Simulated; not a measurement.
**BaO: frozen-core PAW against all-electron methods**

```yaml
crystal:
  lattice:
    - [0.05500, 2.77750, 2.77750]
    - [2.77750, 0.05500, 2.77750]
    - [2.77750, 2.77750, 0.05500]
  atoms:
    - { symbol: Ba, position: [0.00000, 0.00000, 0.00000] }
    - { symbol: O, position: [0.50000, 0.50000, 0.50000] }
```

Atoms are numbered in the order listed.

The conventional cell has a = 3.850 Å, b = 3.850 Å, c = 9.717 Å, α = 90.00°, β = 90.00°, γ = 120.00°. Around Ba (atom 1) lie 6 O at 2.75 Å. O (atom 2) has 6 Ba at 2.75 Å as nearest neighbours.

The geometry is COD entry 5910030, unchecked; take it as a test cell. It differs from other determinations. The listed cell was then made from it by scaling, straining or moving an atom.

Spin–orbit coupling is left out, though it moves levels of the heavy atoms by tenths of an eV or more.

All numbers are computed: DFT, LDA, PAW with the program's default frozen-core files, scalar-relativistic; DFT, LDA, all-electron PAW with datasets made for the crystal, scalar-relativistic; DFT, LDA, all-electron LAPW, scalar-relativistic.

For PAW: a Γ-centred 8×8×8 k mesh, Fermi–Dirac smearing of 0.02 eV, cutoff 420 eV, no spin polarisation; the PAW files were made with PBE, and the program remakes their frozen cores for this functional. The crystal-made all-electron datasets (AE datasets) take a cutoff of 320 eV at this cell. LAPW targets a basis error of 0.5 meV/atom. The runs share mesh, smearing and spin set-up. Plane-wave (PAW) pressures include the program's estimate of the Pulay term.

Stress and pressure are positive in compression.

The change that made this cell: equal xy, yz and zx engineering shear strains of +2 %.

Spin–orbit coupling is left out, which moves gradients at and beside heavy atoms by some per cent and at worst by a factor of two.

```
                             quantity    PAW  AE datasets   LAPW
                       pressure (GPa)  -2.89        -2.88  -2.88
                      stress yz (GPa)  -0.75        -0.75  -0.75
                      stress xz (GPa)  -0.75        -0.75  -0.75
                      stress xy (GPa)  -0.75        -0.75  -0.75
                        band gap (eV)  1.828        1.827  1.827
field gradient Vzz at Ba1 (10²¹ V/m²)  -2.94        -2.98      –
 field gradient Vzz at O2 (10²¹ V/m²)   0.10         0.10      –
```

Time and hardware: 3 timed runs behind this (inputs of 2 atoms) took 4.5 to 9.2 s of wall time each, on one thread of Intel Xeon 6975P-C (Granite Rapids). Launch command: `dft run input.yaml --threads 1 --pin off --max-ram 3072MiB --backend cpu --events-out ev --progress --plain --runs-dir out`. The hosts were shared, so the times are rough. The program was a development build.
